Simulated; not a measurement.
## FePt (Tetraferroplatinum): the effect of functional

Crystal: FePt (Tetraferroplatinum).

```
Pt Fe
1.0
     2.72350    0.00000    0.00000
     0.00000    2.72350    0.00000
     0.00000    0.00000    3.72000
Pt Fe
1 1
Direct
  0.50000 0.50000 0.50000
  0.00000 0.00000 0.00000
```

Alike in all runs:

| Item | Value |
| --- | --- |
| Program | unnamed code |
| Task | band structure |
| Potentials or basis | all-electron LAPW, scalar-relativistic |
| Cutoff | 282 eV (chosen from the basis error) |
| Basis error allowed | 0.001 eV/atom |
| k mesh | 10 × 10 × 7 |
| Occupations | fermi-dirac, width 0.05 eV |
| Spin | collinear spin, ferromagnetic start |
| Starting moments | [0.0, 3.0] μB |

Q: One run gave: pressure -6.0 GPa; moment 3.28 μB. Which functional did it use?
A. LDA
B. r2SCAN
C. PBEsol
D. PBE

A: C.

```tsv
functional	pressure (GPa)	moment (μB)
PBEsol	-6.0	3.28
LDA	-12.7	3.22
r2SCAN	2.4	3.60
PBE	3.4	3.28
```

Time and hardware: 4 timed runs behind this (inputs of 2 atoms) needed 54 s to 1.8 min of wall time each, on 2 threads of Arm Neoverse V1. The hosts were shared, so the times are rough. The program was a development build.
